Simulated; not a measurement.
**LiYB4H16, one structure, two calculations**

Cell: a computed structure from the Materials Project (it need not be an observed phase), atoms as given.

Space group P-42c (No. 112); a = 6.1273, c = 12.2127 Å.

| site | Wyckoff | site symmetry | x | y | z |
| --- | --- | --- | --- | --- | --- |
| Li | 2a | 222. | 0.0000 | 0.0000 | 0.7500 |
| Y | 2c | 222. | 0.5000 | 0.5000 | 0.7500 |
| B | 8n | 1 | 0.7427 | 0.7472 | 0.8554 |
| H13 | 8n | 1 | 0.5547 | 0.8187 | 0.8471 |
| H21 | 8n | 1 | 0.8103 | 0.7159 | 0.7605 |
| H29 | 8n | 1 | 0.7349 | 0.5640 | 0.8983 |
| H37 | 8n | 1 | 0.8582 | 0.8707 | 0.9059 |

One atom of each set is listed.

First run. Method: Kohn–Sham DFT, PBE, plane waves and PAW, scalar-relativistic, 420 eV cutoff, Γ-centred 5×5×3 k-points, Fermi–Dirac smearing 0.02 eV.

| site | V_zz (10²¹ V/m²) | η |
| --- | --- | --- |
| Li | -0.044 | 0.94 |
| Y | 3.21 | 0.82 |
| B | -0.74 | 0.63 |
| H13 | 1.59 | 0.19 |
| H21 | 1.49 | 0.32 |
| H29 | 1.59 | 0.17 |
| H37 | 1.89 | 0.07 |

Second run. The same atoms and settings, except that the gradients are read without the response of the frozen cores to their surroundings (frozen_core: stored), which the first run includes.

Question: Given the first result, estimate the second.

Answer: 

| site | V_zz | η | change of V_zz |
| --- | --- | --- | --- |
| Li | -0.044 | 0.94 | 0.00 |
| Y | 3.13 | 0.81 | -0.08 |
| B | -0.76 | 0.65 | -0.02 |
| H13 | 1.59 | 0.19 | 0.00 |
| H21 | 1.49 | 0.32 | 0.00 |
| H29 | 1.59 | 0.17 | 0.00 |
| H37 | 1.88 | 0.07 | -0.01 |

The largest change of V_zz is on Y, from 3.21 to 3.13. In per cent, |V_zz| changes by -3 on Y, +3 on B, 0 on H (all sites that start above 0.5).

Without spin–orbit coupling (the program notes it for Y) the gradients can shift by some per cent, and by up to a factor of two, as the program warns. The lattice is static: at room temperature BH₄ may turn and average the couplings of its hydrogen.

Run times: of two timed runs behind this (inputs of 44 atoms), the shorter took 74 s of wall time and the longer 75 s, on one thread of Arm Neoverse V1. Launch command: `dft run input.yaml --threads 1 --pin off --max-ram 2560MiB --backend cpu --events-out ev --progress --plain --runs-dir out`. The hosts were shared, and the program was a development build.
